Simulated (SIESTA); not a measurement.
# Ti2AlC (P6_3/mmc) in SIESTA: reference runs, part 2 of 2

SIESTA 5.4.2. The steps go on from the part before.

## 3. Single point, PBEsol (atoms moved at random, drawn with an rms of 0.05 Å)

The input, Ti2AlC.fdf:

```
SystemName                      Ti2AlC
SystemLabel                     Ti2AlC
NumberOfSpecies                 3
NumberOfAtoms                   8
%block ChemicalSpeciesLabel
  1  22 Ti
  2  13 Al
  3   6 C
%endblock ChemicalSpeciesLabel

LatticeConstant                 1.0 Ang
%block LatticeVectors
     3.0574483753     0.0000000000     0.0000000000
    -1.5287241877     2.6478279638     0.0000000000
     0.0000000000     0.0000000000    13.6859801900
%endblock LatticeVectors
AtomicCoordinatesFormat         Fractional
%block AtomicCoordinatesAndAtomicSpecies
     0.3218650000     0.6432060000     0.4130580000  1  Ti
     0.6625410000     0.3255940000     0.9165890000  1  Ti
     0.6639560000     0.3381060000     0.5833470000  1  Ti
     0.3408090000     0.6782060000     0.0852600000  1  Ti
     0.6730910000     0.3410060000     0.2472880000  2  Al
     0.3638670000     0.6823600000     0.7499790000  2  Al
     0.0130160000    -0.0017010000     0.5002580000  3  C
    -0.0033540000     0.0058190000     0.0025680000  3  C
%endblock AtomicCoordinatesAndAtomicSpecies

%block kgrid.MonkhorstPack
   10   0   0  0.0
    0  10   0  0.0
    0   0   2  0.0
%endblock kgrid.MonkhorstPack
XC.Functional                   GGA
XC.Authors                      PBEsol
PAO.BasisSize                   DZP
PAO.EnergyShift                 0.003 Ry
Mesh.Cutoff                     800 Ry
OccupationFunction              FD
ElectronicTemperature           0.05 eV
MaxSCFIterations                120
SCF.MustConverge                false
SCF.Mixer.Method                Pulay
SCF.Mixer.Weight                0.25
SCF.Mixer.History               8
SCF.DM.Tolerance                5.0e-05
SCF.H.Tolerance                 1.0e-03 eV
WriteForces                     true
Charge.Mulliken                 end
%block PAO.Basis
  Ti 5
  n=3 0 2
    3.151 0.000
  n=4 0 2
    8.703 0.000
  n=3 1 2
    3.568 0.000
  n=4 1 1
    8.703
  n=3 2 2
    6.267 0.000
%endblock PAO.Basis
```

Potentials or basis: PseudoDojo 0.4 standard (PBEsol files), DZP (energy shift 0.003 Ry; two zetas on semicore shells).

On the command line:

```sh
siesta < Ti2AlC.fdf > Ti2AlC.out 2>&1
```

Ti2AlC.out:

```text
Version         : 5.4.2

[... 6 lines left out ...]
 NOTE: Please see the manual for full details and compatibility measures.

reinit: Reading from standard input
reinit: Dumping input in INPUT_TMP.07148
************************** Dump of input data file ****************************
SystemName                      Ti2AlC
SystemLabel                     Ti2AlC
NumberOfSpecies                 3
NumberOfAtoms                   8
%block ChemicalSpeciesLabel
  1  22 Ti
  2  13 Al
  3   6 C
%endblock ChemicalSpeciesLabel
LatticeConstant                 1.0 Ang
%block LatticeVectors
     3.0574483753     0.0000000000     0.0000000000
    -1.5287241877     2.6478279638     0.0000000000
     0.0000000000     0.0000000000    13.6859801900
%endblock LatticeVectors
AtomicCoordinatesFormat         Fractional
%block AtomicCoordinatesAndAtomicSpecies
     0.3218650000     0.6432060000     0.4130580000  1  Ti
     0.6625410000     0.3255940000     0.9165890000  1  Ti
     0.6639560000     0.3381060000     0.5833470000  1  Ti
     0.3408090000     0.6782060000     0.0852600000  1  Ti
     0.6730910000     0.3410060000     0.2472880000  2  Al
     0.3638670000     0.6823600000     0.7499790000  2  Al
     0.0130160000    -0.0017010000     0.5002580000  3  C
    -0.0033540000     0.0058190000     0.0025680000  3  C
%endblock AtomicCoordinatesAndAtomicSpecies
%block kgrid.MonkhorstPack
   10   0   0  0.0
    0  10   0  0.0
    0   0   2  0.0
%endblock kgrid.MonkhorstPack
XC.Functional                   GGA
XC.Authors                      PBEsol
PAO.BasisSize                   DZP
PAO.EnergyShift                 0.003 Ry
Mesh.Cutoff                     800 Ry
OccupationFunction              FD
ElectronicTemperature           0.05 eV
MaxSCFIterations                120
[... 894 lines left out ...]
siesta:          -0.00018978         -0.00039197  Ry/Bohr**3
siesta:          -0.01742498         -0.03598906  eV/Ang**3
siesta:         -27.91789601        -57.66083137  kBar

Basis Enthalpy Calculation:
    Basis Pressure for species 1(Ti) :      0.2000000 GPa
    Basis Pressure for species 2(Al) :      0.2000000 GPa
    Basis Pressure for species 3(C) :      0.2000000 GPa

    Orbital volume contribution        =          10.847076 eV
    (Free)E + p_basis*V_orbitals       =       -6901.677021 eV
    (Free)Eharris+ p_basis*V_orbitals  =       -6901.677021 eV

mulliken: Atomic and Orbital Populations:

Species: Ti
Atom  Qatom  Qorb
               3s      3s      4s      4s      3py     3pz     3px     3py
               3pz     3px     4py     4pz     4px     3dxy    3dyz    3dz2
               3dxz    3dx2-y2 3dxy    3dyz    3dz2    3dxz    3dx2-y2
   1 11.415   1.847   0.048  -0.040   0.344   1.930   1.936   1.930   0.057
              0.063   0.058   0.201   0.243   0.218   0.586   0.577   0.526

              0.597   0.582  -0.060  -0.049  -0.065  -0.060  -0.057
   2 11.403   1.847   0.048  -0.036   0.342   1.931   1.936   1.930   0.057
              0.063   0.057   0.211   0.241   0.198   0.583   0.589   0.534
[... 5 lines left out ...]
              0.580   0.569  -0.053  -0.047  -0.066  -0.051  -0.051
   4 11.365   1.848   0.047  -0.072   0.363   1.933   1.940   1.933   0.055
              0.061   0.055   0.196   0.235   0.188   0.573   0.591   0.541

              0.584   0.579  -0.054  -0.055  -0.069  -0.052  -0.055

Species: Al
Atom  Qatom  Qorb
               3s      3s      3py     3pz     3px     3py     3pz     3px
               3Pdxy   3Pdyz   3Pdz2   3Pdxz   3Pdx2-y2
   5  3.077   0.790   0.294  -0.137   0.155  -0.148   0.469   0.593   0.481
              0.150   0.088   0.109   0.083   0.150
   6  3.079   0.814   0.278  -0.133   0.163  -0.121   0.471   0.578   0.456
              0.148   0.083   0.106   0.089   0.148

Species: C
Atom  Qatom  Qorb
               2s      2s      2py     2pz     2px     2py     2pz     2px
               3Pdxy   3Pdyz   3Pdz2   3Pdxz   3Pdx2-y2
   7  5.145   2.258  -0.423   0.871   0.991   0.923   0.176   0.066   0.126
              0.032   0.027   0.037   0.028   0.032
   8  5.149   2.271  -0.430   0.899   0.991   0.863   0.147   0.067   0.183
              0.032   0.028   0.038   0.027   0.032

mulliken: Qtot =       62.000

Mulliken Atomic Populations:
Atom #   charge [q] valence [e]  Species
     1     0.584972   11.415028  Ti
     2     0.597293   11.402707  Ti
     3     0.632529   11.367471  Ti
     4     0.634735   11.365265  Ti
     5    -0.076519    3.076519  Al
     6    -0.078857    3.078857  Al
     7    -1.145329    5.145329  C
     8    -1.148824    5.148824  C
 Total     0.000000

Job completed
```

Run time: 6.6 min. Hardware: 1 thread of Arm Neoverse V2, shared host; peak memory 0.87 GiB.

Results:

| Property | Result |
| --- | --- |
| Free energy | -6912.5241 eV |
| Pressure | -2.8 GPa |
| Largest force | 0.964 eV/Å |
| Band gap on the k mesh | none (metal or under the smearing width) |

Forces on the atoms (eV/Å):
```
Ti   0.263  0.649  0.663
Ti  -0.068  0.423  0.411
Ti   0.579 -0.214 -0.282
Ti  -0.212 -0.247 -0.355
Al  -0.011 -0.078  0.263
Al  -0.173 -0.102  0.026
C   -0.749 -0.291 -0.364
C    0.373 -0.138 -0.362
```

Stress tensor (GPa, compression positive):
```
-2.95 -0.10  0.17
-0.10 -2.82 -1.49
 0.17 -1.49 -2.61
```

Caveat: the basis of atomic orbitals isn't converged, which shifts pressures, moduli and gaps.
